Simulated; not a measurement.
# AlPt: the cost of one run

Program: an electronic-structure code. PAW datasets, plane waves, zero pressure. Computed at 0 K without zero-point motion; spin polarisation is off.

2 further runs of the same task are left out: 2 set aside as unsound or not needed.

### Step 1. The cell

The symmetry is P2_13 (No. 198, cubic); conventional cell a = 4.879 Å, 14.52 Å³ an atom. Around Al lie 7 Pt at 2.60–2.63 Å; around Pt lie 7 Al at 2.60–2.63 Å.

As a file:

```
CELL_PARAMETERS angstrom
4.87893 0.00000 0.00000
0.00000 4.87893 0.00000
0.00000 0.00000 4.87893
ATOMIC_POSITIONS crystal
Al 0.84403 0.84403 0.84403
Al 0.65597 0.15597 0.34403
Al 0.34403 0.65597 0.15597
Al 0.15597 0.34403 0.65597
Pt 0.15506 0.15506 0.15506
Pt 0.34494 0.84494 0.65506
Pt 0.65506 0.34494 0.84494
Pt 0.84494 0.65506 0.34494
```

### Step 2. PBE: cell and atoms

input.yaml reads:

```yaml
crystal:
  lattice:
    - [4.87893207, 0.0, 0.0]
    - [0.0, 4.87893207, 0.0]
    - [0.0, 0.0, 4.87893207]
  atoms:
    - { symbol: Al, position: [0.8440321, 0.8440321, 0.8440321] }
    - { symbol: Al, position: [0.6559679, 0.1559679, 0.3440321] }
    - { symbol: Al, position: [0.3440321, 0.6559679, 0.1559679] }
    - { symbol: Al, position: [0.1559679, 0.3440321, 0.6559679] }
    - { symbol: Pt, position: [0.15506306, 0.15506306, 0.15506306] }
    - { symbol: Pt, position: [0.34493694, 0.84493694, 0.65506306] }
    - { symbol: Pt, position: [0.65506306, 0.34493694, 0.84493694] }
    - { symbol: Pt, position: [0.84493694, 0.65506306, 0.34493694] }
kpoints:
  mp_grid: { grid: [6, 6, 6] }
hamiltonian:
  xc: pbe
scf:
  occupations: { method: fermi_dirac, width: 0.02 }
relax:
  f_tol: 0.005
  cell: {}
```

Launch:

```
$ dft run input.yaml --threads 4 --pin off --max-ram 9216MiB --backend cpu --events-out ev --progress --plain --runs-dir out
```

What time and memory should one allow on 4 threads of Arm Neoverse V1, shared host?

About 18 s, with a peak of 0.46 GiB.
